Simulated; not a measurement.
Li₂O (Fm-3m), a vibration from a frozen displacement

Theory: DFT PBEsol, scalar-relativistic, plane waves, PAW. Settings: plane waves to 420 eV, k-mesh 8×8×8 (Γ-centred), Gaussian smearing 0.05 eV. No spin polarisation. Energies are free energies at this smearing, counted from the undisturbed cell; pressure is positive in compression.

Zero of the scan (as given, not relaxed at this level; it stands at -2.0 GPa):

```xyz
3
Lattice="0.0000 2.3095 2.3095 2.3095 0.0000 2.3095 2.3095 2.3095 0.0000" Properties=species:S:1:pos:R:3 pbc="T T T"
Li    1.1547    1.1547    1.1547
Li    3.4642    3.4642    3.4642
O     0.0000    0.0000    0.0000
```

Every O atom is moved by x along the Cartesian unit vector (0.000, 0.000, 1.000); the cell and all other atoms stay fixed. The cell's volume is 24.64 Å³; the moved atoms weigh 15.999 u together and the others 13.880 u. Some rows repeat others by symmetry and weren't run.

| x (Å) | ΔE (meV/cell) | total force on the moved atoms along the move (eV/Å) | pressure (GPa) |
| --- | --- | --- | --- |
| -0.3000 | 215.11 | 1.4011 | 2.4148 |
| -0.2625 | 165.56 | 1.2402 | 1.4017 |
| -0.2250 | 122.17 | 1.0731 | 0.5110 |
| -0.1875 | 85.14 | 0.9010 | -0.2515 |
| -0.1500 | 54.64 | 0.7250 | -0.8812 |
| -0.1125 | 30.80 | 0.5461 | -1.3746 |
| -0.0750 | 13.71 | 0.3652 | -1.7287 |
| -0.0375 | 3.43 | 0.1829 | -1.9420 |
| 0.0000 | 0.00 | 0.0000 | -2.0131 |
| 0.0375 | 3.43 | -0.1829 | -1.9420 |
| 0.0750 | 13.71 | -0.3652 | -1.7287 |
| 0.1125 | 30.80 | -0.5461 | -1.3746 |
| 0.1500 | 54.64 | -0.7250 | -0.8812 |
| 0.1875 | 85.14 | -0.9010 | -0.2515 |
| 0.2250 | 122.17 | -1.0731 | 0.5110 |
| 0.2625 | 165.56 | -1.2402 | 1.4017 |
| 0.3000 | 215.11 | -1.4011 | 2.4148 |

What frequency belongs to this motion?

The force constant is k = −dF/dx = 4.877 eV/Å², from the parabola through x = -0.0375, 0 and 0.0375. In every cell the moved atoms swing against the rest, so the mass is μ = m₁m₂/(m₁ + m₂) = 7.432 u, and ν̃ = 521.5 cm⁻¹ × √(|k|/μ) = 422 cm⁻¹, at this cell's pressure of -2.0 GPa. To first order in x, and within 1 %, the force on every atom lies along the move and, within each of the two groups, in proportion to the atom's mass, so this is itself a mode at the zone centre of this cell, taken without macroscopic field (the transverse frequency in a polar insulator).

How far does the harmonic law reach?

At x = -0.300 Å, kx²/2 = 219.48 meV against the computed 215.11 meV (-2.0 %): the well is still close to harmonic there.

The pressure changes with x². What does that say about the frequency under compression?

With E = k(V)x²/2, k ∝ V^(−2γ) and x scaling with the cell as V^(1/3), P − P0 = −∂E/∂V = (2γ − 2/3) ΔE/V. At x = 0.0750 Å, V(P − P0) = 24.64 × 0.28439 / 160.2 eV = 43.73 meV and ΔE = 13.71 meV, so γ = 1/3 + V(P − P0)/(2ΔE) = 1.93. This is the Grüneisen parameter of the motion under uniform scaling of the cell: shrinking the cell evenly by 1 % in volume raises the frequency by about 1.93 %.

Timing: 9 of the runs behind this (PBEsol single point; inputs of 3 atoms) took 0.52 to 1.2 s of wall time each (median 1.1 s), on one thread (processor not recorded). The program was a development build.
